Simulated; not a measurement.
Crystal: LiO.

```xyz
2
Lattice="2.5381 0.0000 0.0000 0.0000 2.5381 0.0000 0.0000 0.0000 2.5381" Properties=species:S:1:pos:R:3 pbc="T T T"
O     0.0000    0.0000    0.0000
Li    1.2691    1.2691    1.2691
```

The cell comes from a database or a generator and needn't be the stable form of this composition.

| Item | Value |
| --- | --- |
| Program | unnamed code |
| Task | relaxation of cell and atoms |
| Functional | r2SCAN |
| Dispersion | D3(BJ)-ATM |
| Potentials or basis | built-in PAW |
| Cutoff | 500 eV (not typed: the program's choice for these potentials) |
| k mesh | 10 × 10 × 10 |
| Occupations | fermi-dirac, width 0.05 eV |
| Spin | no spin polarisation |

At the start: volume 8.18 Å³/atom.

Question: Where does the relaxation end?

Answer: It ends after 7 steps and the volume is 7.34 Å³/atom (-10.2 %); space group Pm-3m (No. 221, to 0.05 Å).

Step by step:
```csv
step,energy change (eV),largest force (eV/Å),volume (Å³)
1,0.0000,0.0000,16.35
2,-0.0337,0.0000,15.62
3,-0.0511,0.0000,14.48
4,-0.0518,0.0000,14.67
5,-0.0510,0.0000,14.67
6,-0.0510,0.0000,14.68
7,-0.0510,0.0000,14.68
```

Final structure:
```xyz
2
Lattice="2.4486 0.0000 0.0000 0.0000 2.4486 0.0000 0.0000 0.0000 2.4486" Properties=species:S:1:pos:R:3 pbc="T T T"
O     0.0000    0.0000    0.0000
Li    1.2243    1.2243    1.2243
```

Caveat: the plane-wave basis is chosen anew once the cell has moved, so the energies of steps on either side of that aren't comparable; an odd number of electrons without spin polarisation forces a metal; a magnetic or distorted state may lie lower; pairwise dispersion overbinds metals, which lowers pressure and volume; the PAW data sets come from PBE, with cores solved anew for the run's functional, which leaves a small shift of forces and pressure.

The run behind this (2 atoms in its input) took 8.6 s on 2 threads of Arm Neoverse V1, with a peak memory of 0.31 GiB. The command was `dft run input.yaml --threads 2 --pin off --max-ram 5632MiB --backend cpu --events-out ev --progress --plain --runs-dir out`. The host was shared, so the time is rough. The program was a development build.
